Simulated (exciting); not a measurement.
# GdBi (Fm-3m) in exciting: density of states with AM05

Aim: the density of states of GdBi with AM05.

Program: exciting sodium. These are calculated values, not measurements. Logs are shortened: lines on timing, memory, paths and dates and some standing lists are left out, and cuts for length are marked.

**1. The crystal as given**

The structure is cubic, space group Fm-3m (No. 225). The conventional cell has a = 6.388 Å, b = 6.388 Å, c = 6.388 Å, α = 90.00°, β = 90.00°, γ = 90.00°. Bi (site symmetry m-3m) has 6 Gd at 3.19 Å as nearest neighbours. Gd (site symmetry m-3m) has 6 Bi at 3.19 Å as nearest neighbours.

The cell is a database's computed one.

**2. Density of states, AM05, collinear spin, ferromagnetic start**

input.xml

```xml
<input>
  <title>GdBi</title>
  <structure speciespath="./" tshift="false">
    <crystal scale="1">
      <basevect>0.000000000000 6.036066326910 6.036066326910</basevect>
      <basevect>6.036066326910 0.000000000000 6.036066326910</basevect>
      <basevect>6.036066326910 6.036066326910 0.000000000000</basevect>
    </crystal>
    <species speciesfile="Bi.xml" rmt="2.3">
      <atom coord="0.500000000000 0.500000000000 0.500000000000" bfcmt="0 0 0"/>
    </species>
    <species speciesfile="Gd.xml" rmt="2.3">
      <atom coord="0.000000000000 0.000000000000 0.000000000000" bfcmt="0 0 -8"/>
    </species>
  </structure>
  <groundstate do="fromscratch" ngridk="5 5 5" rgkmax="8.5" gmaxvr="14" lmaxapw="10" lmaxmat="10" lmaxvr="8" stype="Methfessel-Paxton 2" swidth="0.00099958" nempty="26" ValenceRelativity="iora*" epsengy="1e-05" epspot="1e-05" maxscl="90" outputlevel="normal">
    <libxc exchange="XC_GGA_X_AM05" correlation="XC_GGA_C_AM05"/>
    <spin reducebf="0.5"/>
  </groundstate>
  <properties>
    <dos nwdos="400" winddos="-0.6 0.5" inttype="tetra" ngrdos="100" nsmdos="1" lmirep="true"/>
  </properties>
</input>
```

Potentials or basis: all-electron LAPW+lo, shipped species files, valence relativity iora*.

On the command line:

```
OMP_NUM_THREADS=1 exciting_smp
```

INFO.OUT:

```text
================================================================================
EXCITING SODIUM started
[... 10 lines left out ...]

 Lattice vectors (cartesian) :
      0.0000000000      6.0360663269      6.0360663269
      6.0360663269      0.0000000000      6.0360663269
      6.0360663269      6.0360663269      0.0000000000

 Reciprocal lattice vectors (cartesian) :
     -0.5204702009      0.5204702009      0.5204702009
      0.5204702009     -0.5204702009      0.5204702009
      0.5204702009      0.5204702009     -0.5204702009

 Unit cell volume                           :     439.8372485190
 Brillouin zone volume                      :       0.5639590878

 Species :    1 (Bi)
     parameters loaded from                 :    Bi.xml
     name                                   :    bismuth
     nuclear charge                         :     -83.00000000
     electronic charge                      :      83.00000000
     atomic mass                            :  380947.92830000
     muffin-tin radius                      :       2.30000000
     # of radial points in muffin-tin       :     450

     atomic positions (lattice) :
       1 :   0.50000000  0.50000000  0.50000000

     magnetic fields (cartesian) :
       1 :   0.00000000  0.00000000  0.00000000

 Species :    2 (Gd)
     parameters loaded from                 :    Gd.xml
     name                                   :    gadolinium
     nuclear charge                         :     -64.00000000
     electronic charge                      :      64.00000000
     atomic mass                            :  286649.21430000
     muffin-tin radius                      :       2.30000000
     # of radial points in muffin-tin       :     450

     atomic positions (lattice) :
       1 :   0.00000000  0.00000000  0.00000000

     magnetic fields (cartesian) :
       1 :   0.00000000  0.00000000 -8.00000000

 Total number of atoms per unit cell        :       2

 Spin treatment                             :    spin-polarised
 Global magnetic field (cartesian) :        0.00000000   0.00000000   0.00000000
 collinear magnetisation in z-direction

 Number of Bravais lattice symmetries       :      48
 Number of crystal symmetries               :      48

 k-point grid                               :       5    5    5
 Total number of k-points                   :      10
 k-point set is reduced with crystal symmetries

 R^MT_min * |G+k|_max (rgkmax)              :       8.50000000
 Species with R^MT_min                      :       1 (Bi)
 Maximum |G+k| for APW functions            :       3.69565217
 Maximum |G| for potential and density      :      14.00000000

 G-vector grid sizes                        :      40    40    40
 Total number of G-vectors                  :   20275

 Maximum angular momentum used for
     APW functions                          :      10
     computing H and O matrix elements      :      10
     potential and density                  :       8
     inner part of muffin-tin               :       2

 Total nuclear charge                       :    -147.00000000
 Total electronic charge                    :     147.00000000
 Total core charge                          :     114.00000000
 Total valence charge                       :      33.00000000

 Number of empty states                     :      26
 Total number of valence states             :      86

 Maximum Hamiltonian size                   :     418
 Maximum number of plane-waves              :     384
 Total number of local-orbitals             :      34

 Exchange-correlation type                  :     100
     libxc; exchange: Armiento & Mattsson 05; correlation: Armiento & Mattsson 05 (see libxc for references)

 Smearing scheme                            :    Methfessel-Paxton order 2, Phys. Rev. B 40, 3616 (1989)
 Smearing width                             :       0.00099958

 Using multisecant Broyden potential mixing
[... 6 lines left out ...]
* Groundstate module started                                                   *
********************************************************************************
 Output level for this task is set to normal

++++++++++++++++++++++++++++++++++++++++++++++++++++++++++++++++++++++++++++++++
[... 5 lines left out ...]
+ SCF iteration number :    1                                                  +
++++++++++++++++++++++++++++++++++++++++++++++++++++++++++++++++++++++++++++++++
 Total energy                               :    -33005.58393036
 _______________________________________________________________
 Fermi energy                               :         0.19741044
 Kinetic energy                             :     37412.35286797
 Coulomb energy                             :    -69782.55939825
 Exchange energy                            :      -621.04254431
 Correlation energy                         :       -14.33485576
 No external B-field energy in total energy

 DOS at Fermi energy (states/Ha/cell)       :      2864.38244324

 Electron charges :
     core                                   :       114.00000000
     core leakage                           :         0.00853781
     valence                                :        33.00000000
     interstitial                           :         3.79209089
     charge in muffin-tin spheres :
                  atom     1    Bi          :        79.19436124
                  atom     2    Gd          :        64.01354787
     total charge in muffin-tins            :       143.20790911
     total charge                           :       147.00000000

 Moments :
     interstitial                           :        -0.03938666
     moment in muffin-tin spheres :
                  atom     1    Bi          :        -0.03753966
                  atom     2    Gd          :         3.12392867
     total moment in muffin-tins            :         3.08638901
     total moment                           :         3.04700235

++++++++++++++++++++++++++++++++++++++++++++++++++++++++++++++++++++++++++++++++
+ SCF iteration number :    2                                                  +
++++++++++++++++++++++++++++++++++++++++++++++++++++++++++++++++++++++++++++++++
 Total energy                               :    -32473.36786774
 _______________________________________________________________
 Fermi energy                               :         0.48522208
 Kinetic energy                             :     37714.50002633
 Coulomb energy                             :    -69567.67311229
 Exchange energy                            :      -606.22228342
 Correlation energy                         :       -13.97249836
 No external B-field energy in total energy

 DOS at Fermi energy (states/Ha/cell)       :       219.75779763

 Electron charges :
     core                                   :       114.00000000
     core leakage                           :         0.00842230
     valence                                :        33.00000000
     interstitial                           :        11.45754101
     charge in muffin-tin spheres :
                  atom     1    Bi          :        81.10857781
                  atom     2    Gd          :        54.43388118
     total charge in muffin-tins            :       135.54245899
     total charge                           :       147.00000000

 Moments :
     interstitial                           :         0.10962993
     moment in muffin-tin spheres :
                  atom     1    Bi          :         0.00043757
                  atom     2    Gd          :         0.12192268
     total moment in muffin-tins            :         0.12236026
     total moment                           :         0.23199018

 RMS change in effective potential (target) :   1.27269      ( 0.100000E-04)
 Absolute change in total energy   (target) :   532.216      ( 0.100000E-04)
 Charge distance                   (target) :  0.136757      ( 0.100000E-04)
[... 766 lines left out ...]
 Moments :
     interstitial                           :         0.21766636
     moment in muffin-tin spheres :
                  atom     1    Bi          :        -0.02552596
                  atom     2    Gd          :         6.80753041
     total moment in muffin-tins            :         6.78200445
     total moment                           :         6.99967081

 RMS change in effective potential (target) :  0.990821E-08  ( 0.100000E-04)
 Absolute change in total energy   (target) :  0.265304E-05  ( 0.100000E-04)
 Charge distance                   (target) :  0.816390E-09  ( 0.100000E-04)

++++++++++++++++++++++++++++++++++++++++++++++++++++++++++++++++++++++++++++++++
+ SCF iteration number :   24                                                  +
++++++++++++++++++++++++++++++++++++++++++++++++++++++++++++++++++++++++++++++++
 Total energy                               :    -32843.84760385
 _______________________________________________________________
 Fermi energy                               :         0.26147045
 Kinetic energy                             :     37517.05597263
 Coulomb energy                             :    -69730.24817030
 Exchange energy                            :      -616.47546692
 Correlation energy                         :       -14.17993927
 No external B-field energy in total energy

 DOS at Fermi energy (states/Ha/cell)       :        87.82364860

 Electron charges :
     core                                   :       114.00000000
     core leakage                           :         0.00836694
     valence                                :        33.00000000
     interstitial                           :         6.12667236
     charge in muffin-tin spheres :
                  atom     1    Bi          :        79.93136001
                  atom     2    Gd          :        60.94196762
     total charge in muffin-tins            :       140.87332764
     total charge                           :       147.00000000

 Moments :
     interstitial                           :         0.21766701
     moment in muffin-tin spheres :
                  atom     1    Bi          :        -0.02552573
                  atom     2    Gd          :         6.80753055
     total moment in muffin-tins            :         6.78200481
     total moment                           :         6.99967182

 RMS change in effective potential (target) :  0.137540E-07  ( 0.100000E-04)
 Absolute change in total energy   (target) :  0.857712E-05  ( 0.100000E-04)
 Charge distance                   (target) :  0.388066E-08  ( 0.100000E-04)

++++++++++++++++++++++++++++++++++++++++++++++++++++++++++++++++++++++++++++++++
| Convergency criteria checked for the last 2 iterations                       +
| Convergence targets achieved. Performing final SCF iteration                 +
++++++++++++++++++++++++++++++++++++++++++++++++++++++++++++++++++++++++++++++++
 Total energy                               :    -32843.84759577
 _______________________________________________________________
 Fermi energy                               :         0.26147044
 Kinetic energy                             :     37517.05597770
 Coulomb energy                             :    -69730.24816746
 Exchange energy                            :      -616.47546675
 Correlation energy                         :       -14.17993927
 No external B-field energy in total energy

 DOS at Fermi energy (states/Ha/cell)       :        87.82502257

 Electron charges :
     core                                   :       114.00000000
     core leakage                           :         0.00836694
     valence                                :        33.00000000
     interstitial                           :         6.12667253
     charge in muffin-tin spheres :
                  atom     1    Bi          :        79.93135987
                  atom     2    Gd          :        60.94196761
     total charge in muffin-tins            :       140.87332747
     total charge                           :       147.00000000

 Moments :
     interstitial                           :         0.21766627
     moment in muffin-tin spheres :
                  atom     1    Bi          :        -0.02552598
                  atom     2    Gd          :         6.80753039
     total moment in muffin-tins            :         6.78200440
     total moment                           :         6.99967068

++++++++++++++++++++++++++++++++++++++++++++++++++++++++++++++++++++++++++++++++
[... 7 lines left out ...]

--------------------------------------------------------------------------------
- CAUTION! Warnings have been written in file WARNING.OUT !                    -
--------------------------------------------------------------------------------
================================================================================
| EXCITING SODIUM stopped                                                      =
================================================================================
```

Wall time 3.1 min (1 thread of Arm Neoverse V1, shared host); peak memory 0.19 GiB.

What came out:

| Quantity | Value |
| --- | --- |
| Band gap on the k mesh | none (metal or under the smearing width) |
| Net moment | 7.00 μB per cell |
| Site moments | Bi -0.03; Gd +6.81 μB |
| All electrons inside the program's atomic spheres | Bi 79.93; Gd 60.94 (radii Bi 2.3, Gd 2.3 bohr) |

States per cell in windows of 1 eV (zero at the Fermi level; states under -8 eV left out):
```
from (eV)    up  down  Gd2 f down  Gd2 f  Gd2 d  Gd2 d down  Bi1 p  Bi1 p down
     -8.0  0.00  0.00        0.00   0.00   0.00        0.00   0.00        0.00
     -7.0  0.00  0.00        0.00   0.00   0.00        0.00   0.00        0.00
     -6.0  0.00  0.00        0.00   0.00   0.00        0.00   0.00        0.00
     -5.0  4.41  0.00        0.00   4.31   0.00        0.00   0.00        0.00
     -4.0  0.29  0.15        0.00   0.00   0.01        0.00   0.04        0.02
     -3.0  0.62  0.72        0.00   0.01   0.02        0.02   0.10        0.12
     -2.0  1.41  1.24        0.04   0.01   0.15        0.09   0.27        0.25
     -1.0  0.57  0.79        0.15   0.01   0.06        0.05   0.12        0.15
      0.0  0.21  7.82        7.30   0.00   0.05        0.05   0.01        0.03
      1.0  0.69  0.35        0.08   0.00   0.20        0.06   0.03        0.02
      2.0  1.64  0.76        0.03   0.00   0.66        0.21   0.02        0.02
      3.0  1.48  1.63        0.02   0.00   0.58        0.59   0.07        0.02
      4.0  0.91  1.50        0.02   0.00   0.27        0.54   0.04        0.07
      5.0  0.68  0.72        0.01   0.00   0.11        0.18   0.04        0.03
      6.0  0.47  0.83        0.01   0.00   0.08        0.13   0.05        0.06
      7.0  0.61  0.21        0.00   0.01   0.12        0.04   0.05        0.01
```

Caveat: the tetrahedron DOS on this energy grid can lose part of the weight of narrow d or f bands; spin-orbit coupling is left out, which moves the levels of the heavy elements; without U or exact exchange the f levels are misplaced, which can shift volumes. The state reached can hang on the start; a lower one may exist.
